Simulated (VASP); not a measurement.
BaSn5:

```
Ba Sn
1.0
     5.38735    0.00000    0.00000
    -2.69367    4.66558    0.00000
     0.00000    0.00000    7.31306
Ba Sn
1 5
Direct
  0.00000 0.00000 0.50000
  0.66667 0.33333 0.79599
  0.00000 0.00000 0.00000
  0.66667 0.33333 0.20401
  0.33333 0.66667 0.20401
  0.33333 0.66667 0.79599
```

The cell is a database's computed one.

| Item | Value |
| --- | --- |
| Program | VASP 6.6.1 |
| Task | relaxation of cell and atoms |
| Functional | PBEsol |
| Potentials or basis | VASP PAW PBE potentials, release 64 (Ba_sv, Sn_d) |
| Cutoff | 600 eV |
| k mesh | 9 × 9 × 5 |
| Occupations | gaussian, width 0.03 eV |
| Spin | no spin polarisation |

At the start: pressure -1.8 GPa; volume 30.64 Å³/atom.

Q: Where does the relaxation end?

A: Over 10 steps the energy falls by 9.8 meV/atom and the volume is 29.14 Å³/atom (-4.9 %); space group P6/mmm (No. 191, to 0.05 Å).

Step by step:
```tsv
step	energy change (eV)	largest force (eV/Å)	pressure (GPa)	volume (Å³)
1	0.0000	0.0521	-1.76	183.81
2	-0.0421	0.1979	0.44	175.03
3	-0.0444	0.1472	0.01	176.54
4	-0.0487	0.1221	0.01	176.20
5	-0.0570	0.0472	0.05	175.18
6	-0.0511	0.1062	0.17	173.12
7	-0.0586	0.0047	0.09	174.57
8	-0.0586	0.0037	0.09	174.48
9	-0.0585	0.0063	-0.14	175.30
10	-0.0587	0.0040	0.00	174.82
```

Final structure:
```
Ba Sn
1.0
     5.34766    0.00000    0.00000
    -2.67383    4.63121    0.00000
     0.00000    0.00000    7.05881
Ba Sn
1 5
Direct
  0.00000 0.00000 0.50000
  0.66667 0.33333 0.79064
  0.00000 0.00000 0.00000
  0.66667 0.33333 0.20936
  0.33333 0.66667 0.20936
  0.33333 0.66667 0.79064
```

Caveat: the PAW data sets were made with another functional, which shifts forces and pressure a little.

Run time: the PBEsol cell relaxation behind this (6 atoms in its input) took 12 min of wall time on 2 MPI ranks of Intel Xeon 6975P-C (Granite Rapids). Command: `mpirun -np 2 vasp_std > vasp.out`. The host was shared with other jobs.
